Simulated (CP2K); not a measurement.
# TaIn2S2 in CP2K: work function with PBE

Aim: the work function of TaIn2S2 with PBE.

Everything below comes from runs of CP2K 2026.2. Logs are shortened: lines on timing, memory, paths and dates and some standing lists are left out, and cuts for length are marked.

### 1 The cell of the first run

The cell holds a slab with vacuum, 5 atoms: a = 3.316 Å, b = 3.316 Å, c = 23.830 Å, α = 90.00°, β = 90.00°, γ = 120.00°.

### 2 Work function, PBE (the (0 0 1) slab of TaInS2, cut from the database cell, not relaxed)

File tain2s2_workfunction.inp:

```
&GLOBAL
  PROJECT tain2s2_workfunction
  RUN_TYPE ENERGY_FORCE
  PRINT_LEVEL LOW
&END GLOBAL
&FORCE_EVAL
  METHOD QS
  &DFT
    BASIS_SET_FILE_NAME BASIS_MOLOPT_UZH
    POTENTIAL_FILE_NAME POTENTIAL_UZH
    &MGRID
      CUTOFF 450
      REL_CUTOFF 60
      NGRIDS 4
    &END MGRID
    &QS
      METHOD GPW
      EPS_DEFAULT 1.0E-10
    &END QS
    &KPOINTS
      SCHEME MONKHORST-PACK 9 9 1
      GAMMA_CENTERED T
      SYMMETRY T
      SYMMETRY_BACKEND SPGLIB
    &END KPOINTS
    &SCF
      SCF_GUESS ATOMIC
      EPS_SCF 1.0E-6
      MAX_SCF 100
      ADDED_MOS 19
      CHOLESKY OFF
      EPS_EIGVAL 1.0E-7
      &DIAGONALIZATION ON
        ALGORITHM STANDARD
      &END DIAGONALIZATION
      &MIXING ON
        METHOD BROYDEN_MIXING
        ALPHA 0.2
        BETA 1.5
        NBUFFER 8
      &END MIXING
      &SMEAR ON
        METHOD FERMI_DIRAC
        ELECTRONIC_TEMPERATURE [K] 580.226
      &END SMEAR
    &END SCF
    &XC
      &XC_FUNCTIONAL
        &GGA_X_PBE
        &END GGA_X_PBE
        &GGA_C_PBE
        &END GGA_C_PBE
      &END XC_FUNCTIONAL
    &END XC
    &PRINT
      &KPOINTS ON
      &END KPOINTS
      &MULLIKEN ON
      &END MULLIKEN
      &MO ON
        ENERGIES T
        OCCUPATION_NUMBERS T
        &EACH
          QS_SCF 0
        &END EACH
        ADD_LAST NUMERIC
      &END MO
      &LOWDIN ON
      &END LOWDIN
      &HIRSHFELD ON
        SHAPE_FUNCTION DENSITY
      &END HIRSHFELD
      &E_DENSITY_CUBE ON
        STRIDE 1
      &END E_DENSITY_CUBE
      &V_HARTREE_CUBE ON
        STRIDE 1
      &END V_HARTREE_CUBE
      &ELF_CUBE ON
        STRIDE 1
      &END ELF_CUBE
    &END PRINT
  &END DFT
  &SUBSYS
    &CELL
      A 3.3157507391 0.0000000000 0.0000000000
      B -1.6578753696 2.8715243727 0.0000000000
      C 0.0000000000 0.0000000000 23.8304061700
      PERIODIC XYZ
    &END CELL
    &COORD
      SCALED
      In  0.6666666700 0.3333333400 0.3147239685
      S   0.6666666700 0.3333333400 0.4348229529
      Ta  0.0000000000 0.0000000000 0.5000000000
      S   0.6666666700 0.3333333400 0.5651770471
      In  0.6666666700 0.3333333400 0.6852760315
    &END COORD
    &KIND In
      BASIS_SET TZVP-MOLOPT-PBE-GTH-q13
      POTENTIAL GTH-PBE-q13
    &END KIND
    &KIND S
      BASIS_SET TZVP-MOLOPT-PBE-GTH-q6
      POTENTIAL GTH-PBE-q6
    &END KIND
    &KIND Ta
      BASIS_SET TZVP-MOLOPT-PBE-GTH-q13
      POTENTIAL GTH-PBE-q13
    &END KIND
    &PRINT
      &ATOMIC_COORDINATES ON
      &END ATOMIC_COORDINATES
      &CELL ON
      &END CELL
    &END PRINT
  &END SUBSYS
  &PRINT
    &FORCES ON
    &END FORCES
  &END PRINT
&END FORCE_EVAL
```

Potentials or basis: POTENTIAL_UZH In GTH-PBE-q13, S GTH-PBE-q6, Ta GTH-PBE-q13; TZVP-MOLOPT-PBE-GTH basis.

The run is started by

```
OMP_NUM_THREADS=1 mpirun -n 2 cp2k.psmp -i tain2s2_workfunction.inp -o tain2s2_workfunction.out
```

tain2s2_workfunction.out:

```text

 CP2K| version string:                                       CP2K version 2026.2
 CP2K| Input file name                                  tain2s2_workfunction.inp

 GLOBAL| Force Environment number                                              1
 GLOBAL| Basis set file name                                    BASIS_MOLOPT_UZH
 GLOBAL| Potential file name                                       POTENTIAL_UZH
 GLOBAL| MM Potential file name                                     MM_POTENTIAL
 GLOBAL| Coordinate file name                                      __STD_INPUT__
 GLOBAL| Method name                                                        CP2K
 GLOBAL| Project name                                       tain2s2_workfunction
 GLOBAL| Run type                                                   ENERGY_FORCE
 GLOBAL| FFT library                                                       FFTW3
 GLOBAL| Diagonalization library                                       ScaLAPACK
 GLOBAL| Cholesky decomposition library                                ScaLAPACK
 GLOBAL| DGEMM library                                                      BLAS
 GLOBAL| Direct generalized diagonalization requested                          F
 GLOBAL| Matrix multiplication library                                 ScaLAPACK
 GLOBAL| Global print level                                                  LOW
 GLOBAL| Total number of message passing processes                             2
 GLOBAL| Number of threads for this process                                    1
 GLOBAL| CPU model name                                                  UNKNOWN

 CELL| Volume [angstrom^3]:                                           226.895471
 CELL| Vector a [angstrom]:       3.316     0.000     0.000   |a| =     3.315751
 CELL| Vector b [angstrom]:      -1.658     2.872     0.000   |b| =     3.315751
 CELL| Vector c [angstrom]:       0.000     0.000    23.830   |c| =    23.830406
 CELL| Angle (b,c), alpha [degree]:                                    90.000000
 CELL| Angle (a,c), beta  [degree]:                                    90.000000
 CELL| Angle (a,b), gamma [degree]:                                   120.000000
 CELL| Numerically orthorhombic:                                              NO
 CELL| Periodicity                                                           XYZ

 CELL_REF| Volume [angstrom^3]:                                       226.895471
 CELL_REF| Vector a [angstrom     3.316     0.000     0.000   |a| =     3.315751
 CELL_REF| Vector b [angstrom    -1.658     2.872     0.000   |b| =     3.315751
 CELL_REF| Vector c [angstrom     0.000     0.000    23.830   |c| =    23.830406
 CELL_REF| Angle (b,c), alpha [degree]:                                90.000000
 CELL_REF| Angle (a,c), beta  [degree]:                                90.000000
 CELL_REF| Angle (a,b), gamma [degree]:                               120.000000
 CELL_REF| Numerically orthorhombic:                                          NO
 CELL_REF| Periodicity                                                       XYZ
[... 9 lines left out ...]
 TOTAL NUMBERS AND MAXIMUM NUMBERS

  Total number of            - Atomic kinds:                                   3
                             - Atoms:                                          5
                             - Shell sets:                                     5
                             - Shells:                                        45
                             - Primitive Cartesian functions:                 26
                             - Cartesian basis functions:                    157
                             - Spherical basis functions:                    137

  Maximum angular momentum of- Orbital basis functions:                        3
                             - Local part of the GTH pseudopotential:          2
                             - Non-local part of the GTH pseudopotential:      4

 MODULE QUICKSTEP: ATOMIC COORDINATES IN ANGSTROM

   Atom Kind Element         X             Y             Z       Z(eff)     Mass
      1    1 In   49      1.657875      0.957175      7.500000  13.0000 114.8180
      2    2 S    16      1.657875      0.957175     10.362008   6.0000  32.0650
      3    3 Ta   73      0.000000      0.000000     11.915203  13.0000 180.9479
      4    2 S    16      1.657875      0.957175     13.468399   6.0000  32.0650
      5    1 In   49      1.657875      0.957175     16.330406  13.0000 114.8180

 SCF PARAMETERS         Density guess:                                    ATOMIC
                        --------------------------------------------------------
                        max_scf:                                             100
[... 7 lines left out ...]
                        --------------------------------------------------------
                        level_shift [a.u.]:                             0.000000
                        added MOs                                        19    0
                        --------------------------------------------------------
                        Mixing method:                            BROYDEN_MIXING
                                                charge density mixing in g-space
[... 39 lines left out ...]
 Number of molecular orbitals:                                                45

 Number of orbital functions:                                                137
 Number of independent orbital functions:                                    137

 SCF WAVEFUNCTION OPTIMIZATION

  Step     Update method      Time    Convergence         Total energy    Change
  ------------------------------------------------------------------------------
     1 NoMix/Diag. 0.20E+00    1.4     0.84296303      -191.8912450980 -1.92E+02
     2 Broy./Diag. 0.20E+00    1.8     0.02410003      -191.2033532895  6.88E-01
     3 Broy./Diag. 0.20E+00    1.9     0.14751464      -191.2399251996 -3.66E-02
     4 Broy./Diag. 0.20E+00    1.8     0.01642055      -191.6922708558 -4.52E-01
     5 Broy./Diag. 0.20E+00    1.9     0.01496294      -191.4920205262  2.00E-01
     6 Broy./Diag. 0.20E+00    1.9     0.00670507      -191.3833093783  1.09E-01
     7 Broy./Diag. 0.20E+00    1.9     0.00352614      -191.3474469536  3.59E-02
     8 Broy./Diag. 0.20E+00    1.9     0.00180202      -191.3609298122 -1.35E-02
     9 Broy./Diag. 0.20E+00    1.9     0.00305921      -191.3691896775 -8.26E-03
    10 Broy./Diag. 0.20E+00    1.9     0.00103427      -191.3526057482  1.66E-02
    11 Broy./Diag. 0.20E+00    1.9     0.00171796      -191.3513068117  1.30E-03
[... 15 lines left out ...]
    27 Broy./Diag. 0.20E+00    1.9     0.00000663      -191.3686783705 -7.10E-06
    28 Broy./Diag. 0.20E+00    1.9     0.00000137      -191.3686693834  8.99E-06
    29 Broy./Diag. 0.20E+00    1.9     0.00000249      -191.3686665604  2.82E-06
    30 Broy./Diag. 0.20E+00    1.9     0.00000179      -191.3686532800  1.33E-05
    31 Broy./Diag. 0.20E+00    1.9     0.00000299      -191.3686429797  1.03E-05
    32 Broy./Diag. 0.20E+00    1.9     0.00000160      -191.3686357861  7.19E-06
    33 Broy./Diag. 0.20E+00    1.9     0.00000428      -191.3686347308  1.06E-06
    34 Broy./Diag. 0.20E+00    1.9     0.00000240      -191.3686391325 -4.40E-06
    35 Broy./Diag. 0.20E+00    1.9     0.00000161      -191.3686451963 -6.06E-06
    36 Broy./Diag. 0.20E+00    1.9     0.00000060      -191.3686476755 -2.48E-06

  *** SCF run converged in    36 steps ***

  Electronic density on regular grids:        -50.9999999963        0.0000000037
  Core density on regular grids:               50.9999999946       -0.0000000054
  Total charge density on r-space grids:       -0.0000000017
  Total charge density g-space grids:          -0.0000000017

  Overlap energy of the core charge distribution:               0.00000000171737
  Self energy of the core charge distribution:               -314.90686059687681
  Core Hamiltonian energy:                                     85.60720067378348
  Hartree energy:                                              64.18130082582437
  Exchange-correlation energy:                                -26.24981490117648
  Electronic entropic energy:                                  -0.00047367920658
  Fermi energy:                                                 0.06690854521589

  Total energy:                                              -191.36864767551867
  Total energy (extrapolated to T->0):                       -191.36841083591537

 MO| EIGENVALUES AND OCCUPATION NUMBERS FOR K POINT 1
 MO|
 MO|  Index      Eigenvalue [a.u.]        Eigenvalue [eV]             Occupation
 MO|      1              -2.428911             -66.094024               2.000000
 MO|      2              -1.218244             -33.150116               2.000000
 MO|      3              -1.210408             -32.936885               2.000000
 MO|      4              -1.209006             -32.898731               2.000000
 MO|      5              -0.476164             -12.957086               2.000000
 MO|      6              -0.476155             -12.956825               2.000000
[... 292 lines left out ...]
 MO|     44               0.479636              13.051550               0.000000
 MO|     45               0.494126              13.445854               0.000000
 MO| Sum:                                                              52.257343
 MO| E(Fermi):            0.066909 a.u.          1.820674 eV

 The electron density is written in Cube    file format to the file:

 tain2s2_workfunction-ELECTRON_DENSITY-1_0.cube

 !-----------------------------------------------------------------------------!
                     Mulliken Population Analysis

 #  Atom  Element  Kind  Atomic population                           Net charge
       1     In       1         12.919747                              0.080253
       2     S        2          6.144320                             -0.144320
       3     Ta       3         12.871866                              0.128134
       4     S        2          6.144321                             -0.144321
       5     In       1         12.919747                              0.080253
 # Total charge                             51.000000                 -0.000000

 !-----------------------------------------------------------------------------!

 !-----------------------------------------------------------------------------!
                           Hirshfeld Charges

  #Atom  Element  Kind  Ref Charge     Population                    Net charge
      1       In     1      13.000         12.941                         0.059
      2       S      2       6.000          6.137                        -0.137
      3       Ta     3      13.000         12.842                         0.158
      4       S      2       6.000          6.137                        -0.137
      5       In     1      13.000         12.941                         0.059

  Total Charge                                                            0.000
 !-----------------------------------------------------------------------------!

 LOWDIN POPULATION ANALYSIS

 #  Atom  Element  Kind  Atomic population                           Net charge
       1     In       1         13.243276                             -0.243276
       2     S        2          5.221825                              0.778175
       3     Ta       3         14.069799                             -1.069799
       4     S        2          5.221825                              0.778175
       5     In       1         13.243276                             -0.243276
 # Total charge                             51.000000                  0.000000

               ----- ELF is computed on the real space grid -----

 ELF is written in Cube    file format to the file:

 tain2s2_workfunction-ELF_S1-1_0.cube

 ENERGY| Total FORCE_EVAL ( QS ) energy [hartree]           -191.368646090789014

 FORCES| Atomic forces [hartree/bohr]
 FORCES|   Atom     x               y               z               |f|
 FORCES|      1 -4.43687221E-08  8.51395736E-09  3.64769154E-03   3.64769154E-03
 FORCES|      2 -6.32596746E-10  1.53161874E-10 -6.94305397E-03   6.94305397E-03
 FORCES|      3  3.54660202E-10  3.44484031E-08 -5.71404090E-09   3.49208895E-08
 FORCES|      4  9.45700900E-10 -4.95701839E-09  6.94304719E-03   6.94304719E-03
 FORCES|      5 -4.45464684E-08  1.29075794E-08 -3.64767904E-03   3.64767904E-03
 FORCES| Sum    -8.82474261E-08  5.10660833E-08  1.11463920E-12
 FORCES| Total atomic force                                       1.01957604E-07
```

Run time: 79 s. Hardware: 2 MPI ranks of Arm Neoverse V1, shared host.

What came out:

```
Free energy                     : -5207.4057 eV
Largest force                   : 0.357 eV/Å
Band gap on the k mesh          : none (metal or under the smearing width)
Mulliken charges                : In +0.08; S -0.14; Ta +0.13 e
Hirshfeld charges               : In +0.06; S -0.14; Ta +0.16 e
Work function                   : 3.49 eV
Work function of the upper face : 3.49 eV
Work function of the lower face : 3.49 eV
```

Forces on the atoms (eV/Å):
```
In   0.000  0.000  0.188
S    0.000  0.000 -0.357
Ta   0.000  0.000  0.000
S    0.000  0.000  0.357
In   0.000  0.000 -0.188
```

Caveat: Mulliken charges move with the basis; the basis of atomic orbitals isn't converged, which shifts pressures, moduli and gaps. The run has no spin-orbit coupling, so splittings on Ta are missing.
